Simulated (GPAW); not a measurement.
# MgO (Fm-3m) in GPAW: a series of runs

Aim: see how the results for MgO move with the level of theory and the settings. Levels: TASK, GLLB-SC, OLYP+D4, rSCAN+D3(BJ). Tasks: density of states, single point, band structure, equation of state.

Everything below comes from runs of GPAW 26.7.0. Logs are shortened: lines on timing, memory, paths and dates and some standing lists are left out, and cuts for length are marked. The log counts tension as positive stress, the text compression.

**What was measured.**

“Electronic structure of alkaline earth and post-transition metal oxides”, 2009, arxiv:0908.1581 quotes, for a bulk crystal of MgO: band gap 7.83 eV.

The results are compared with them further down.

### Step 1. The structure

Symmetry: Fm-3m, No. 225, cubic system. The conventional cell has a = 4.194 Å, b = 4.194 Å, c = 4.194 Å, α = 90.00°, β = 90.00°, γ = 90.00°. Around Mg (site symmetry m-3m) lie 6 O at 2.10 Å. O (site symmetry m-3m) is surrounded by 6 Mg at 2.10 Å.

The cell is a database's computed one.

### Step 2. Density of states, TASK

run.py reads:

```python
import numpy as np
from ase.dft.bandgap import bandgap
from ase.io import write
from ase.spacegroup import crystal
from ase.units import Bohr
from gpaw import GPAW
from gpaw.elf import elf_from_dft_calculation

# Mg 4a
# O 4b
atoms = crystal(['Mg', 'O'],
                basis=[[0.0, 0.0, 0.0],
                       [0.5, 0.0, 0.0]],
                spacegroup=225, setting=1,  # Fm-3m
                cellpar=[4.19400279, 4.19400279, 4.19400279, 90.0, 90.0, 90.0],
                primitive_cell=True)

calc = GPAW(mode='fd',
            h=0.15,
            xc='MGGA_X_TASK+LDA_C_PW',
            kpts={'size': (8, 8, 8), 'gamma': False},
            occupations={'name': 'methfessel-paxton', 'width': 0.05},
            nbands=16,
            convergence={'density': 1e-05, 'energy': 1e-05},
            charge=0.5,
            maxiter=80,
            txt='gpaw.txt')
atoms.calc = calc
energy = atoms.get_potential_energy()
forces = atoms.get_forces()
calc.write('gs.gpw')
write('result.traj', atoms)
print(f'Energy: {energy:.6f} eV')
print('Forces (eV/A):')
print(forces.round(4))
print('Fermi level:', round(calc.get_fermi_level(), 4), 'eV')
print(f'Gap: {bandgap(calc)[0]:.4f} eV, direct: {bandgap(calc, direct=True)[0]:.4f} eV')

# fields on the real-space grid
write('density.cube', atoms, data=calc.get_pseudo_density() * Bohr**3)
write('potential.cube', atoms, data=calc.get_electrostatic_potential())
write('elf.cube', atoms, data=elf_from_dft_calculation(calc).data)

dense = calc.fixed_density(kpts={'size': (12, 12, 12), 'gamma': True}, update_fermi_level=True,
                           nbands=24, convergence={'bands': 'CBM+6.0', 'eigenstates': 1e-6}, txt='dos.txt')
ef = dense.get_fermi_level()
dos = dense.dos(shift_fermi_level=False)
energies = np.linspace(ef - 14, ef + 6, 401)
spins = [None]
columns = [energies] + [dos.raw_dos(energies, spin=s, width=0.2) for s in spins]
for symbol, l in [('Mg', 0), ('Mg', 1), ('O', 0), ('O', 1)]:
    for s in spins:
        columns.append(sum(dos.raw_pdos(energies, a=a.index, l=l, spin=s, width=0.2)
                           for a in atoms if a.symbol == symbol))
np.savetxt('dos.dat', np.array(columns).T, fmt='%.4f')
print('Fermi level on the dense mesh:', round(ef, 4), 'eV')
```

Potentials or basis: GPAW PAW data sets (gpaw-data 1.2.1), fd.

On the command line:

```console
$ OMP_NUM_THREADS=1 python run.py
```

gpaw.txt:

```text
__  _  _
 | _ |_)|_||  |
 |__||  | ||/\| - 26.7.0

Input parameters:
  mode=FD(),
  charge=0.5,
  convergence={'density': 1e-05, 'energy': 1e-05},
  h=0.15,
  kpts=MonkhorstPack(size=(8, 8, 8), gamma=False),
  maxiter=80,
  nbands=16,
  occupations=Occupations(name='methfessel-paxton', width=0.05),
  xc=XC(name='MGGA_X_TASK+LDA_C_PW')

Diagonalizing LCAO Hamiltonian
Converting LCAO to fd mode

              O

       Mg

Atoms  # Å, Bohr magnetons
|   | symbol |        x |        y |        z |    initial magnetic moments |
|---|--------|----------|----------|----------|-----------------------------|
| 0 |     Mg | 0.000000 | 0.000000 | 0.000000 | ( 0.0000,  0.0000,  0.0000) |
| 1 |      O | 2.097001 | 2.097001 | 2.097001 | ( 0.0000,  0.0000,  0.0000) |

Unit cell  # Å
| periodic |        x |        y |        z |  lengths |    angles |
|----------|----------|----------|----------|----------|-----------|
|      yes | 0.000000 | 2.097001 | 2.097001 | 2.965608 | 60.000000 |
|      yes | 2.097001 | 0.000000 | 2.097001 | 2.965608 | 60.000000 |
|      yes | 2.097001 | 2.097001 | 0.000000 | 2.965608 | 60.000000 |

Number of symmetries: 48
Symmetry operations  # r_c * U_cc + t_c -> r_c
|    | kind |            matrix            |
|----|------|------------------------------|
|  0 |  σ   |  1, 0, 0,  1, 0,-1,  1,-1, 0 |
|  1 |  C2  |  1, 0, 0,  1,-1, 0,  1, 0,-1 |
|  2 |  E   |  1, 0, 0,  0, 1, 0,  0, 0, 1 |
|  3 |  σ   |  1, 0, 0,  0, 0, 1,  0, 1, 0 |
|  4 |  C4  |  1, 0,-1,  1, 0, 0,  1,-1, 0 |
|  5 |  S6  |  1, 0,-1,  1,-1, 0,  1, 0, 0 |
|  6 |  σ   |  1, 0,-1,  0, 1,-1,  0, 0,-1 |
|  7 |  C3  |  1, 0,-1,  0, 0,-1,  0, 1,-1 |
|  8 |  S6  |  1,-1, 0,  1, 0, 0,  1, 0,-1 |
|  9 |  C4  |  1,-1, 0,  1, 0,-1,  1, 0, 0 |
| 10 |  C3  |  1,-1, 0,  0,-1, 1,  0,-1, 0 |
| 11 |  σ   |  1,-1, 0,  0,-1, 0,  0,-1, 1 |
| 12 |  σ   |  0, 1, 0,  1, 0, 0,  0, 0, 1 |
| 13 |  C4  |  0, 1, 0,  0, 1,-1, -1, 1, 0 |
| 14 |  C3  |  0, 1, 0,  0, 0, 1,  1, 0, 0 |
| 15 |  S6  |  0, 1, 0, -1, 1, 0,  0, 1,-1 |
| 16 |  C2  |  0, 1,-1,  1, 0,-1,  0, 0,-1 |
| 17 |  σ   |  0, 1,-1,  0, 1, 0, -1, 1, 0 |
| 18 |  S4  |  0, 1,-1,  0, 0,-1,  1, 0,-1 |
| 19 |  C4  |  0, 1,-1, -1, 1, 0,  0, 1, 0 |
| 20 |  C3  |  0, 0, 1,  1, 0, 0,  0, 1, 0 |
| 21 |  σ   |  0, 0, 1,  0, 1, 0,  1, 0, 0 |
| 22 |  S6  |  0, 0, 1,  0,-1, 1, -1, 0, 1 |
| 23 |  C4  |  0, 0, 1, -1, 0, 1,  0,-1, 1 |
| 24 |  S4  |  0, 0,-1,  1, 0,-1,  0, 1,-1 |
| 25 |  C3  |  0, 0,-1,  0, 1,-1,  1, 0,-1 |
| 26 |  C2  |  0, 0,-1,  0,-1, 0, -1, 0, 0 |
| 27 |  S6  |  0, 0,-1, -1, 0, 0,  0,-1, 0 |
| 28 |  S4  |  0,-1, 1,  1,-1, 0,  0,-1, 0 |
| 29 |  C4  |  0,-1, 1,  0, 0, 1, -1, 0, 1 |
| 30 |  C2  |  0,-1, 1,  0,-1, 0,  1,-1, 0 |
| 31 |  σ   |  0,-1, 1, -1, 0, 1,  0, 0, 1 |
| 32 |  C3  |  0,-1, 0,  1,-1, 0,  0,-1, 1 |
| 33 |  S6  |  0,-1, 0,  0, 0,-1, -1, 0, 0 |
| 34 |  S4  |  0,-1, 0,  0,-1, 1,  1,-1, 0 |
| 35 |  C2  |  0,-1, 0, -1, 0, 0,  0, 0,-1 |
| 36 |  C2  | -1, 1, 0,  0, 1, 0,  0, 1,-1 |
| 37 |  S6  | -1, 1, 0,  0, 1,-1,  0, 1, 0 |
| 38 |  S4  | -1, 1, 0, -1, 0, 1, -1, 0, 0 |
| 39 |  C3  | -1, 1, 0, -1, 0, 0, -1, 0, 1 |
| 40 |  S6  | -1, 0, 1,  0, 0, 1,  0,-1, 1 |
| 41 |  C2  | -1, 0, 1,  0,-1, 1,  0, 0, 1 |
| 42 |  C3  | -1, 0, 1, -1, 1, 0, -1, 0, 0 |
| 43 |  S4  | -1, 0, 1, -1, 0, 0, -1, 1, 0 |
| 44 |  C2  | -1, 0, 0,  0, 0,-1,  0,-1, 0 |
| 45 |  i   | -1, 0, 0,  0,-1, 0,  0, 0,-1 |
| 46 |  σ   | -1, 0, 0, -1, 1, 0, -1, 0, 1 |
| 47 |  C2  | -1, 0, 0, -1, 0, 1, -1, 1, 0 |

[... 65 lines left out ...]

  O:
    name:    Oxygen
    Z:       8.0
    valence: 6
    core:    2
    charge:  0.0  # [|e|]
    compensation charges:
      type: gauss
      rc: 0.21  # [Å]
      lmax: 2
    cutoffs:
      filter: 1.17  # [Å]
      core: 0.83  # [Å]
    projectors
    | kind |    occ | energy [eV] | rcut [Å] |
    |------|--------|-------------|----------|
    |   2s |  2.000 |     -23.961 |    0.688 |
    |   2p |  4.000 |      -9.029 |    0.598 |
    |    s |        |       3.251 |    0.688 |
    |    p |        |      18.182 |    0.598 |
    |    d |        |       0.000 |    0.619 |

    Using partial waves for O as LCAO basis

Reference energy: -7490.497190  # eV

eigensolver:
  PPCG
  Converge bands: occupied
  niter=2

density mixing:
  MSR1-Mixer
  Pratt-step length: 0.05
  Maximum mixing coefficient: 0.75
  Old densities: 10
  SVD Regularization: 0.005
  Good broyden scale: 1.0
  Trust region scale: 1.0
  Backstep threshold: 4.0
  History deletion threshold: 6.0
  Fourier metric: weight=20.0, sigma=0.015

occupation numbers:
  Methfessel-Paxton:
    width: 0.0500  # eV
    order: 0

FastPoissonSolver using
    Stencil: 12*3+1=37 point O(h^6) finite-difference Laplacian
    FFT axes: [np.int64(0), np.int64(1), np.int64(2)]
    FST axes: []

xc functional:
  name: MGGA_X_TASK+LDA_C_PW with 2 nearest neighbor stencil
interpolation: tri-quintic # 5. degree polynomial

convergence criteria:
- Maximum integral of absolute [dens]ity change: 1e-05 electrons / valence electron
- Maximum [total energy] change in last 3 cyles: 1e-05 eV / valence electron
- Maximum integral of absolute [eigenst]ate change: 4e-08 eV^2 / valence electron
maximum number of iterations: 80

SCF iterations
|iter     | |      energy | eigst |  dens |
|---------|-|-------------|-------|-------|
|iter:   1| |  -31.188442 | +0.46 |       |
|iter:   2| |  -19.266265 | -0.79 | -0.96 |
|iter:   3| |  -19.908502 | +0.18 | -0.98 |
|iter:   4| |  -18.088018 | -0.44 | -1.01 |
|iter:   5| |  -18.078193 | -1.43 | -1.68 |
|iter:   6| |  -18.088862 | -2.14 | -2.22 |
|iter:   7| |  -18.089514 | -3.21 | -2.98 |
|iter:   8| |  -18.089631 | -3.79 | -3.49 |
|iter:   9| |  -18.089632c| -5.32 | -4.60 |
|iter:  10| |  -18.089632c| -6.50 | -5.17c|
|iter:  11| |  -18.089632c| -7.60c| -5.52c|

Converged in 11 steps
Energy contributions relative to reference atoms: (reference = -7490.497190)

Energy contributions:
  Kinetic:          14.019071
  Coulomb:         -18.342053
  Zero:              0.310639
  External:          0.000000
  Xc:              -14.075875
  Entropy:          -0.002828
  Spinorbit:         0.000000
  ----------------------------
  Free energy:     -18.091046
  Extrapolated:    -18.089632

dipole moment: (-4.873379, -4.873379, -4.873379)  # |e|*Ang

Fermi level: 3.440
Eigenvalues  # (at kpt = [0.062, 0.062, -0.062])
| band index |      eig [eV] | occ [0-2] |
|------------|---------------|-----------|
|          0 |       -70.900 |     2.000 |
|          1 |       -35.742 |     2.000 |
|          2 |       -35.734 |     2.000 |
|          3 |       -35.731 |     2.000 |
|          4 |       -14.688 |     2.000 |
|          5 |         3.298 |     2.000 |
|          6 |         3.775 |     0.000 |
|          7 |         3.850 |     0.000 |
|          8 |        13.361 |     0.000 |
|          9 |        22.468 |     0.000 |
|         10 |        24.609 |     0.000 |
|         11 |        24.618 |     0.000 |
|         12 |        29.215 |     0.000 |
|         13 |        30.636 |     0.000 |
|        ... |               |           |
|         15 |        36.034 |     0.000 |

No gap
No difference between direct/indirect transitions

Forces  # eV/Ang
|        x |        y |        z |
|----------|----------|----------|
| -0.00000 | -0.00000 | -0.00000 |  # Mg   0
|  0.00000 |  0.00000 | -0.00000 |  # O    1

# Writing to gs.gpw (mode='')
```

stdout:

```text
Energy: -18.089632 eV
Forces (eV/A):
[[-0. -0. -0.]
 [ 0.  0. -0.]]
Fermi level: 3.4396 eV
Gap: 0.0000 eV, direct: 0.0000 eV
Fermi level on the dense mesh: 3.4252 eV
```

Run time: 2.5 min. Hardware: 1 thread of Arm Neoverse V1, shared host; peak memory 0.48 GiB.

Results:

```yaml
Free_energy: -18.0910 eV
Band_gap_on_the_k_mesh: none (metal or under the smearing width)
Density_of_states_at_the_Fermi_level: 2.06 states/eV per cell
```

Levels at points of the mesh, in eV from the Fermi level:
| k point | band 4 | band 5 | band 6 | band 7 | band 8 | band 9 | band 10 | band 11 | band 12 |
| --- | --- | --- | --- | --- | --- | --- | --- | --- | --- |
| (0.06, 0.06, -0.06) | -39.17 | -18.13 | -0.14 | 0.33 | 0.41 | 9.92 | 19.03 | 21.17 | 21.18 |

States per cell in windows of 1 eV (zero at the Fermi level; states under -8 eV left out):
```tsv
from (eV)	total
-8.0	0.00
-7.0	0.00
-6.0	0.00
-5.0	0.00
-4.0	0.24
-3.0	1.47
-2.0	1.05
-1.0	2.64
0.0	0.60
1.0	0.00
2.0	0.00
3.0	0.00
4.0	0.00
5.0	0.00
```

Caveat: the cell carries a net charge on a neutralising background, which shifts energy and pressure; the real-space grid adds noise to forces; the PAW data sets were made with another functional, which shifts forces and pressure a little.

### Step 3. Single point, GLLB-SC (volume scaled by 1.04)

run.py reads:

```python
from ase.dft.bandgap import bandgap
from ase.io import read, write
from gpaw import GPAW

atoms = read('MgO.xyz')

calc = GPAW(mode='fd',
            h=0.16,
            xc='GLLBSC',
            kpts={'size': (9, 9, 9), 'gamma': True},
            occupations={'name': 'fermi-dirac', 'width': 0.001},
            nbands=12,
            convergence={'density': 1e-05, 'energy': 1e-05},
            maxiter=50,
            txt='gpaw.txt')
atoms.calc = calc
energy = atoms.get_potential_energy()
calc.write('gs.gpw')
write('result.traj', atoms)
print('Fermi level:', round(calc.get_fermi_level(), 4), 'eV')
print(f'Gap: {bandgap(calc)[0]:.4f} eV, direct: {bandgap(calc, direct=True)[0]:.4f} eV')
```

MgO.xyz reads:

```xyz
2
Lattice="0.0000000000 2.1245966808 2.1245966808 2.1245966808 0.0000000000 2.1245966808 2.1245966808 2.1245966808 0.0000000000" Properties=species:S:1:pos:R:3 pbc="T T T"
Mg     0.0000000000      0.0000000000      0.0000000000
O      2.1245966808      2.1245966808      2.1245966808
```

Potentials or basis: the program's PAW data sets (release 1.2.1) made for this functional, fd.

On the command line:

```console
$ OMP_NUM_THREADS=1 python run.py
```

It took 20 s on 1 thread of Arm Neoverse V1, shared host; peak memory 0.16 GiB.

These settings aren't checked as converged: the numbers below hold their error.

What came out:

```yaml
Band_gap_on_the_k_mesh_Kohn-Sham_part_alone: 5.70 eV, direct
```

Caveat: the real-space grid adds noise to forces; a model potential gives levels but no total energy.

### Step 4. Band structure, OLYP+D4

run.py reads:

```python
from ase.calculators.mixing import SumCalculator
from ase.dft.bandgap import bandgap
from ase.io import read, write
from dftd4.ase import DFTD4
from gpaw import GPAW, setup_paths

setup_paths.insert(0, '.')

atoms = read('MgO.cif')

calc = GPAW(mode='lcao',
            h=0.18,
            basis='dzp',
            xc='GGA_X_OPTX+GGA_C_LYP',
            kpts={'size': (11, 11, 11), 'gamma': True},
            occupations={'name': 'fermi-dirac', 'width': 0.05},
            convergence={'density': 1e-05, 'energy': 1e-05},
            maxiter=150,
            txt='gpaw.txt')
atoms.calc = SumCalculator([calc, DFTD4(method='olyp')])
energy = atoms.get_potential_energy()
forces = atoms.get_forces()
calc.write('gs.gpw')
write('result.traj', atoms)
print(f'Energy: {energy:.6f} eV')
print('Forces (eV/A):')
print(forces.round(4))
print('Fermi level:', round(calc.get_fermi_level(), 4), 'eV')
print(f'Gap: {bandgap(calc)[0]:.4f} eV, direct: {bandgap(calc, direct=True)[0]:.4f} eV')

path = atoms.cell.bandpath('GXWKGLUWLK,UX', npoints=60, eps=1e-4)
bs_calc = calc.fixed_density(kpts=path, symmetry='off', txt='bands.txt')
bs = bs_calc.band_structure()
bs.write('bs.json')
print(f'Gap on the path: {bandgap(bs_calc)[0]:.4f} eV')
```

MgO.cif reads:

```cif
data_MgO
_cell_length_a 2.96560781
_cell_length_b 2.96560781
_cell_length_c 2.96560781
_cell_angle_alpha 60.00000000
_cell_angle_beta 60.00000000
_cell_angle_gamma 60.00000000
_space_group_name_H-M_alt 'P1'
_space_group_name_Hall 'P 1'
_space_group_IT_number 1
loop_
_space_group_symop_operation_xyz
'x,y,z'
loop_
_atom_site_label
_atom_site_type_symbol
_atom_site_symmetry_multiplicity
_atom_site_Wyckoff_symbol
_atom_site_fract_x
_atom_site_fract_y
_atom_site_fract_z
_atom_site_occupancy
Mg1 Mg 1 a 0.0000000000 0.0000000000 0.0000000000 1
O1 O 1 a 0.5000000000 0.5000000000 0.5000000000 1
```

Potentials or basis: PAW data sets generated in the run's folder for this functional, lcao:dzp.

On the command line:

```console
$ gpaw-setup -f GGA_X_OPTX+GGA_C_LYP Mg O
$ OMP_NUM_THREADS=1 python run.py
```

It took 3.5 min on 1 thread of Arm Neoverse V1, shared host; peak memory 0.19 GiB.

The run converged. Its results:

* Free energy: -10.5233 eV
* Band gap on the k mesh: 5.04 eV, direct
* Band gap along the path: 5.04 eV, direct
* Dispersion energy per atom: -0.483 eV

Levels at the corners of the path, in eV from the valence-band top:
| point | band 6 | band 7 | band 8 | band 9 | band 10 |
| --- | --- | --- | --- | --- | --- |
| Γ | -0.04 | -0.04 | 0.00 | 5.04 | 29.24 |
| X | -3.89 | -1.33 | -1.31 | 10.51 | 13.83 |
| W | -2.84 | -2.82 | -1.76 | 12.45 | 12.48 |
| K | -3.35 | -2.64 | -1.14 | 10.86 | 12.45 |
| Γ | -0.04 | -0.04 | 0.00 | 5.04 | 29.24 |
| L | -4.57 | -0.67 | -0.67 | 8.23 | 13.26 |
| U | -3.35 | -2.64 | -1.14 | 10.86 | 12.45 |
| W | -2.84 | -2.82 | -1.76 | 12.45 | 12.48 |
| L | -4.57 | -0.67 | -0.67 | 8.23 | 13.26 |
| K | -3.35 | -2.64 | -1.14 | 10.86 | 12.45 |
| U | -3.35 | -2.64 | -1.14 | 10.86 | 12.45 |
| X | -3.89 | -1.33 | -1.31 | 10.51 | 13.83 |

Caveat: the real-space grid adds noise to forces; the basis of atomic orbitals isn't converged, which shifts pressures, moduli and gaps.

### Step 5. Equation of state, rSCAN+D3(BJ)

run.py reads:

```python
from ase.calculators.mixing import SumCalculator
from ase.eos import EquationOfState
from ase.io import Trajectory
from ase.spacegroup import crystal
from ase.units import GPa
from dftd3.ase import DFTD3
from gpaw import GPAW

# Mg 4a
# O 4b
atoms = crystal(['Mg', 'O'],
                basis=[[0.0, 0.0, 0.0],
                       [0.5, 0.0, 0.0]],
                spacegroup=225, setting=1,  # Fm-3m
                cellpar=[4.19400279, 4.19400279, 4.19400279, 90.0, 90.0, 90.0],
                primitive_cell=True)

traj = Trajectory('eos.traj', 'w')
volumes, energies = [], []
for x in [0.94, 0.96, 0.98, 1.0, 1.02, 1.04, 1.06]:
    a = atoms.copy()
    a.set_cell(atoms.cell * x**(1 / 3), scale_atoms=True)
    calc = GPAW(mode='fd',
                h=0.15,
                xc='MGGA_X_RSCAN+MGGA_C_RSCAN',
                kpts={'size': (6, 6, 6), 'gamma': True},
                occupations={'name': 'fermi-dirac', 'width': 0.05},
                nbands=16,
                convergence={'density': 1e-05, 'energy': 1e-05},
                maxiter=150,
                txt=f'eos-{x:.2f}.txt')
    a.calc = SumCalculator([calc, DFTD3(method='rscan', damping='d3bj')])
    energies.append(a.get_potential_energy())
    volumes.append(a.get_volume())
    calc.write(f'eos-{x:.2f}.gpw')
    traj.write(a)
    print(f'{x:.2f} {volumes[-1]:10.4f} A^3 {energies[-1]:14.6f} eV', flush=True)

v0, e0, B = EquationOfState(volumes, energies, eos='birchmurnaghan').fit()
print(f'V0 = {v0:.4f} A^3, E0 = {e0:.6f} eV, B0 = {B / GPa:.2f} GPa')
```

Potentials or basis: GPAW PAW data sets (gpaw-data 1.2.1), fd.

On the command line:

```console
$ OMP_NUM_THREADS=1 python run.py
```

Wall time 2.5 min (1 thread of Arm Neoverse V1, shared host); peak memory 0.51 GiB.

The run converged. Its results:

| Property | Result |
| --- | --- |
| Equilibrium volume | 9.21 Å³/atom (rough: see the caveat) |
| Bulk modulus | 159 GPa (rough) |

Energy against volume, from the lowest point:
```csv
volume (Å³/atom),energy (meV/atom)
8.668,17.83
8.853,7.31
9.037,1.59
9.221,0.00
9.406,1.97
9.590,7.15
9.775,15.29
```

Caveat: the k mesh is coarse (spacing up to 0.43 Å⁻¹), so the values aren't converged; the real-space grid adds noise to forces; the PAW data sets were made with another functional, which shifts forces and pressure a little.

### Step 6. How close it comes

Step 4. Against the measured gap of MgO, 7.83 eV (quoted in “Electronic structure of alkaline earth and post-transition metal oxides”, 2009, arxiv:0908.1581), the calculated 5.04 eV is off by -2.79 eV. The value is that of OLYP+D4 in an atomic basis (PAW data sets generated in the run's folder for this functional, lcao:dzp), whose error adds to the functional's,, without temperature or zero-point motion. The cell is a database's relaxed one, not the measured one, which moves gaps too.
